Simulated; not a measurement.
# Mg2Sn: a single-point run

Aim: a sound single-point run of Mg2Sn. The structure is shown as the input types it.

Computed with an electronic-structure code (Kohn-Sham DFT, with the functional, basis and potentials that each input names (as first typed), unless a step's input says otherwise).

**1. The system as given**

Symmetry: Fm-3m, No. 225, cubic system. The conventional cell has a = 6.759 Å, b = 6.759 Å, c = 6.759 Å, α = 90.00°, β = 90.00°, γ = 90.00°. Around Mg (site symmetry -43m) lie 4 Sn at 2.93 Å. Sn (site symmetry m-3m) has 8 Mg at 2.93 Å as nearest neighbours.

Structure file:

```
Mg Sn
1.0
     0.00000    3.37950    3.37950
     3.37950    0.00000    3.37950
     3.37950    3.37950    0.00000
Mg Sn
2 1
Cartesian
  1.6898 1.6898 1.6898
  5.0693 5.0693 5.0693
  0.0000 0.0000 0.0000
```

**2. The calculation**

input.yaml reads:

```yaml
crystal:
  lattice:
    - [0.0, 3.3795, 3.3795]
    - [3.3795, 0.0, 3.3795]
    - [3.3795, 3.3795, 0.0]
  atoms:
    - { symbol: Mg, position: [0.25, 0.25, 0.25] }
    - { symbol: Mg, position: [0.75, 0.75, 0.75] }
    - { symbol: Sn, position: [0.0, 0.0, 0.0] }
kpoints:
  mp_grid: { grid: [11, 11, 11] }
  band_path:
    path:
      - [0.0, 0.0, 0.0]
      - [0.5, 0.0, 0.5]
      - [0.625, 0.25, 0.625]
      - [0.375, 0.375, 0.75]
      - [0.0, 0.0, 0.0]
      - [0.5, 0.5, 0.5]
      - [0.5, 0.25, 0.75]
      - [0.5, 0.0, 0.5]
    npoints: 14
scf:
  occupations: { method: fermi_dirac, width: 0.08 }
  max_iter: 100
hamiltonian:
  xc: pbe
  pseudopotentials: { kind: all_electron, lapw: { basis_error: 0.0005 } }
  hubbard: { sites: [{ species: Sn, l: p, u_eff: 20.0 }] }
output:
  forces: true
  stress: true
  eigenvalues: true
  populations: true
```

Launch:

```bash
dft run input.yaml --threads 1 --pin off --max-ram 3072MiB --backend cpu --events-out ev --progress --plain --runs-dir out
```

Q: Will this input give a usable result? If not, why, and what should change?

This run ends as converged. That alone doesn't make the input a sound one.

In the input, hamiltonian.hubbard.sites is [{species: Sn, l: p, u_eff: 20.0}]. A U of this value distorts the shell's occupations and the levels near the Fermi energy.

The test: delete hamiltonian.hubbard.sites.

Time and hardware: of two timed runs behind this (inputs of 3 atoms), the shorter took 35 s of wall time and the longer 66 s, on one thread (processor not recorded). The program was a development build.
